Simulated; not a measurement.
## AlGaAs2 under changes of volume

One of the cells (22.804 Å³/atom); the others are scaled copies at fixed shape and fractional positions:

```
CELL_PARAMETERS angstrom
2.00566 1.15797 6.54588
-2.00566 1.15797 6.54588
0.00000 -2.31594 6.54588
ATOMIC_POSITIONS crystal
As 0.37473 0.37473 0.37473
As 0.87516 0.87516 0.87516
Ga 0.49987 0.49987 0.49987
Al 0.00024 0.00024 0.00024
```

The cell comes from a database or a generator and needn't be the stable form of this composition.

| Item | Value |
| --- | --- |
| Program | unnamed code |
| Functional | r2SCAN |
| Potentials or basis | built-in PAW |
| Cutoff | 500 eV (not typed: the program's choice for these potentials) |
| k mesh | 8 × 8 × 8 |
| Occupations | fermi-dirac, width 0.05 eV |
| Spin | no spin polarisation |

```tsv
volume (Å³/atom)	energy over the lowest point (meV/atom)	pressure (GPa)	gap on the mesh (eV)	largest force (eV/Å)
21.436	?	?	?	?
21.892	9.52	3.4	1.59	0.020
22.348	2.39	1.6	1.47	0.020
22.804	0.00	0.1	1.34	0.020
23.260	1.85	-1.3	1.22	0.020
23.716	7.50	-2.6	1.10	0.020
24.172	16.58	-3.7	0.98	0.019
```

Question: What does the run at 21.436 Å³/atom give?

Answer: Energy over the lowest point 21.90 meV/atom; pressure 5.3 GPa; gap on the mesh 1.65 eV; largest force 0.024 eV/Å.

Worked out: A Birch-Murnaghan fit of order 3 (a polynomial in V^(-2/3)) to the other rows has its minimum at 22.83 Å³/atom with B0 = V·E''(V) = 74 GPa and B' = 4.4 at fixed shape and positions, which overstates the stiffness. It gives 21.92 meV/atom at 21.436 Å³/atom, against the run's 21.90, and -dE/dV = 5.4 GPa, against 5.3. A straight line through the other rows of the gap, of slope -6.17 eV per unit of ln V, extrapolates to 1.72 eV, against the run's 1.65.

Energies are extrapolated to zero smearing.

Caveats: the PAW data sets come from PBE, with cores solved anew for the run's functional, which leaves a small shift of forces and pressure.

A mesh can miss the band edges. Spin-orbit coupling on As, Ga is left out.

Timing: 7 timed runs behind this (r2SCAN single point; inputs of 4 atoms) needed 27 to 44 s of wall time each (median 38 s), on 2 threads of AMD EPYC 7R43 (Zen 3). Launch command: `dft run input.yaml --threads 2 --pin off --max-ram 5632MiB --backend cpu --events-out ev --progress --plain --runs-dir out`. The hosts were shared, and the program was a development build.
